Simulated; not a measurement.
**SeO2 — ¹⁷O nuclear quadrupole resonance**

Cell: a COD entry, ions relaxed with PBE at fixed cell.

Space group P4_2/mbc (No. 135); a = 8.3530, c = 5.0510 Å.

| site | Wyckoff | site symmetry | x | y | z |
| --- | --- | --- | --- | --- | --- |
| Se | 8h | m.. | 0.1301 | 0.2112 | 0.0000 |
| O9 | 8g | ..2 | 0.3684 | 0.8684 | 0.2500 |
| O17 | 8h | m.. | 0.4361 | 0.3261 | 0.0000 |

One atom of each set is listed.

All values are calculated (DFT, PBE, plane waves and PAW, scalar-relativistic, 420 eV cutoff, Γ-centred 3×3×4 k-points, Fermi–Dirac smearing 0.02 eV), not measured.

¹⁷O: I = 5/2, Q = -25.58 mb (year-2017 value). Static lattice, zero field.

Sites with a gradient: O9 (8 atoms; 2 Se at 1.82 Å, angle 119°); O17 (8 atoms; 1 Se at 1.65 Å).

**Question.** The simulated spectrum has lines at 1.38, 2.28, 2.39, 2.43, 4.67 MHz. Sort them into the sets that belong together, and say which site each set most likely comes from.

**Answer.** For I = 5/2 and η = 0 the lines are 3|C_Q|/20 and twice that; η pulls their ratio below 2. At large η the states mix, and weaker lines appear at sums of the main ones; lines under 5 % of the strongest are left out. O9: 2.28, 2.39, 4.67 MHz (|C_Q| = 8.94 MHz, η = 0.94). O17: 1.38, 2.43 MHz (|C_Q| = 8.28 MHz, η = 0.32).

The sites follow from the calculation. At O17 V_zz points along its bond to Se (within 3°).

Cost: the run behind this (24 atoms in its input) took 4.1 min of wall time on one thread of Arm Neoverse V1. Launch command: `dft run input.yaml --threads 1 --pin off --max-ram 3072MiB --backend cpu --events-out ev --progress --plain --runs-dir out`. The host was shared with other jobs. The program was a development build.
